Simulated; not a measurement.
**Regular-solution view of (Ni,Co) in the structure of NiO**

Theory: DFT r2SCAN, scalar-relativistic, plane waves, PAW. Settings: 500 eV cutoff, 8×8×8 k-mesh, Gaussian smearing of 0.10 eV, collinear spin.

Starting point, cell and atoms relaxed:

```xyz
8
Lattice="4.1886 0.0000 0.0000 0.0000 -4.1886 0.0000 0.0000 0.0000 -4.1886" Properties=species:S:1:pos:R:3 pbc="T T T"
Ni    0.0000   -4.1886   -4.1886
Ni    2.0943   -2.0943   -4.1886
Ni    2.0943   -4.1886   -2.0943
Ni    0.0000   -2.0943   -2.0943
O     2.0943   -4.1886   -4.1886
O     0.0000   -2.0943   -4.1886
O     0.0000   -4.1886   -2.0943
O     2.0943   -2.0943   -2.0943
```

Co takes some of the 4 Ni sites (atoms counted from 1 above); cell and atoms relax within the symmetry of each ordered start. Mixing energies are taken at zero smearing, per mixed site, over the two end members in this structure (Fm-3m (225); 9.19 and 9.33 Å³/atom), which needn't be the usual structure of either. At x = 0.250, 0.500, 0.750 symmetry holds every atom in place, so bonds can't adjust to the two sizes, and ΔH, Ω and T_c can come out far too high.

With moments and this functional the run may sit in a state above the lowest one.

The lowest cell of each fraction:

```
x(Co) sites with Co  ΔH (meV/site)
0.250              3           57.5
0.500            1 3          -31.0
0.750          2 3 4          -23.1
```

Problem. Read these as a regular solution, ΔH = Ω x(1 − x). What Ω does each fraction give, and does one Ω describe them?

Solution.
```csv
x(Co),x(1 − x),Ω (meV),ideal entropy (k_B/site)
0.250,0.1875,307,0.562
0.500,0.2500,-124,0.693
0.750,0.1875,-123,0.562
```

A least-squares fit gives Ω = -10 meV. The values spread by 431 meV, so the parabola is a rough summary: ordered cells differ in their arrangement as well as their fraction, and the curve can be lopsided.

Problem. What does that say about mixing at finite temperature?

Solution. The sign of ΔH changes with the fraction, so neither plain separation nor plain ordering describes the system; the cells with ΔH < 0 are candidates for ordered compounds within this structure. The estimate takes small ordered cells for a random alloy and leaves out vibrations, short-range order, melting and other structures, so it gives a scale, not a phase diagram.

Cost: 5 runs of about 28 core-minutes in all, on Arm Neoverse V2 (shared hosts).